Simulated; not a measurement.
## CuO: equation of state with PBE

CuO:

```
Cu O
1.0
     0.00000    2.11656    2.11656
     2.11656    0.00000    2.11656
     2.11656    2.11656    0.00000
Cu O
1 1
Direct
  0.02950 0.02810 0.90803
  0.47050 0.47190 0.59197
```

The cell comes from a database or a generator and needn't be the stable form of this composition.

```json
{
 "Program": "unnamed code",
 "Task": "equation of state",
 "Functional": "PBE",
 "Potentials or basis": "all-electron LAPW, scalar-relativistic",
 "Basis error allowed": "0.0005 eV/atom",
 "k mesh": "11 × 11 × 11",
 "Occupations": "fermi-dirac, width 0.05 eV",
 "Spin": "no spin polarisation"
}
```

- Equilibrium volume: 10.44 Å³/atom (rough: see the caveat)
- Bulk modulus at fixed shape and positions: 153 GPa (rough)

Energy against volume, from the lowest point:
```
volume (Å³/atom)  energy (meV/atom)
           8.913             136.08
           9.103              98.41
           9.292              67.58
           9.482              42.91
           9.671              23.77
           9.861               9.64
          10.051               0.00
```

All runs of the series together: 19 min on 1 thread of AMD EPYC 7R43 64-Core Processor (Zen 3) (shared host).

Caveat: the minimum lies near or beyond the end of the volumes run; the cell was scaled at fixed shape and fractional positions, which overstates the stiffness of a crystal with free parameters, most of all of layers and chains; the run has no spin polarisation.
